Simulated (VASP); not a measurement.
**GaP: single point with HSE06**

Crystal: GaP.

```xyz
4
Lattice="3.8417 0.0000 0.0000 -1.9209 3.3270 0.0000 0.0000 0.0000 6.3329" Properties=species:S:1:pos:R:3 pbc="T T T"
Ga    0.0000    2.2180    0.0003
Ga    1.9209    1.1090    3.1668
P     0.0000    2.2180    2.3682
P     1.9209    1.1090    5.5346
```

Measurements of this composition are mostly on another form, of space group No. 216.

```yaml
Program: VASP 6.6.1
Task: single point
Functional: HSE06
Potentials_or_basis: VASP PAW PBE potentials, release 64 (Ga_d, P)
Cutoff: 520 eV
k_mesh: 4 × 4 × 2
Occupations: gaussian, width 0.02 eV
Spin: no spin polarisation
```

The pressure is 0.7 GPa, the largest force is 0.004 eV/Å and the band gap on the k mesh is 2.22 eV, direct.

Forces on the atoms (eV/Å):
```
Ga   0.000  0.000 -0.004
Ga   0.000  0.000 -0.004
P    0.000  0.000  0.004
P    0.000  0.000  0.004
```

Stress tensor (GPa, compression positive):
```
1.08 0.00 0.00
0.00 1.08 0.00
0.00 0.00 0.00
```

Levels at points of the mesh, in eV from the valence-band top:
```
           k point  band 14  band 15  band 16  band 17  band 18  band 19  band 20  band 21  band 22  band 23
(0.00, 0.00, 0.00)    -1.37    -1.37    -0.17     0.00     0.00     2.22     2.85     4.53     4.53     4.97
(0.50, 0.00, 0.00)    -6.15    -4.56    -3.01    -2.63    -1.32     2.26     3.80     4.59     5.54     6.90
(0.00, 0.00, 0.50)    -4.32    -0.77    -0.77    -0.77    -0.77     3.05     3.05     5.35     5.35     5.35
(0.50, 0.00, 0.50)    -7.31    -2.34    -2.34    -2.30    -2.30     2.47     2.47     3.83     3.83     8.04
```

Wall time 4 min on 1 thread of Intel(R) Xeon(R) 6975P-C (Granite Rapids) (shared host), peak memory 0.31 GiB.

Caveat: the k mesh is coarse (spacing up to 0.50 Å⁻¹), so the values aren't converged, least of all with exact exchange; the PAW data sets were made with another functional, which shifts forces and pressure a little. A k mesh can miss the band edges.
